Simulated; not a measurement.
**SiC (P6_3mc): PBEsol against LDA and r²SCAN**

```xyz
4
Lattice="3.0758 0.0000 0.0000 -1.5379 2.6637 0.0000 0.0000 0.0000 5.0475" Properties=species:S:1:pos:R:3 pbc="T T T"
Si    0.0000    1.7758    0.0232
Si    1.5379    0.8879    2.5469
C     0.0000    1.7758    1.9201
C     1.5379    0.8879    4.4439
```

This cell (10.34 Å³ an atom) was relaxed by PAW under PBEsol, and each functional gets its own cell relaxed so. Quantity: elastic moduli (Hill averages, relaxed ions; θ_D from sound speeds over directions).

Runs: (1) PBEsol, all-electron LAPW, scalar-relativistic; k mesh 8×8×6, strains of ±0.003, fixed occupations, basis error target 1 meV/atom. (2) LDA, all-electron LAPW, scalar-relativistic; k mesh 8×8×4, strains of ±0.005, fixed occupations, basis error target 1 meV/atom. (3) r²SCAN, all-electron LAPW, scalar-relativistic; k mesh 8×8×6, strains of ±0.005, fixed occupations, basis error target 1 meV/atom.

Under PBEsol: B = 222 GPa, G = 184 GPa, C11 = 503 GPa, C33 = 544 GPa, C44 = 150 GPa, ν = 0.175, θ_D = 1135 K.

**Question.** Which way does LDA move the volume, and by how much?

**Answer.** a = 3.056, c = 5.016 Å, 10.14 Å³ an atom: 1.9 % smaller.

**Question.** What does LDA give for these quantities?

**Answer.** 

```
quantity   PBEsol      LDA     change
       B  222 GPa  230 GPa       +4 %
       G  184 GPa  191 GPa       +3 %
     C11  503 GPa  521 GPa       +4 %
     C33  544 GPa  564 GPa       +4 %
     C44  150 GPa  155 GPa       +3 %
       ν    0.175    0.175  under 1 %
     θ_D   1135 K   1151 K       +1 %
```

**Question.** Which way does r²SCAN move the volume, and by how much?

**Answer.** a = 3.075, c = 5.048 Å, 10.34 Å³ an atom: the same within 0.1 %.

**Question.** What does r²SCAN give for these quantities?

**Answer.** 

```csv
quantity,PBEsol,r²SCAN,change
B,222 GPa,227 GPa,+2 %
G,184 GPa,201 GPa,+9 %
C11,503 GPa,533 GPa,+6 %
C33,544 GPa,573 GPa,+5 %
C44,150 GPa,165 GPa,+10 %
ν,0.175,0.159,-9 %
θ_D,1135 K,1183 K,+4 %
```

Limits of these numbers: constants at zero field, no piezoelectric stiffening.

Wall time of the runs with 4 atoms in the input: LDA elastic-constant run, 4 min on 2 threads of AMD EPYC 7R13 (Zen 3); PBEsol elastic-constant run, 7.4 min on 2 threads of Arm Neoverse V1; r2SCAN elastic-constant run, 9 min on 2 threads of Arm Neoverse V1. Launch command: `dft run input.yaml --threads 2 --pin off --max-ram 5120MiB --backend cpu --events-out ev --progress --plain --runs-dir out`. Each time covers all that its run computed. The hosts were shared with other jobs. The program was a development build.
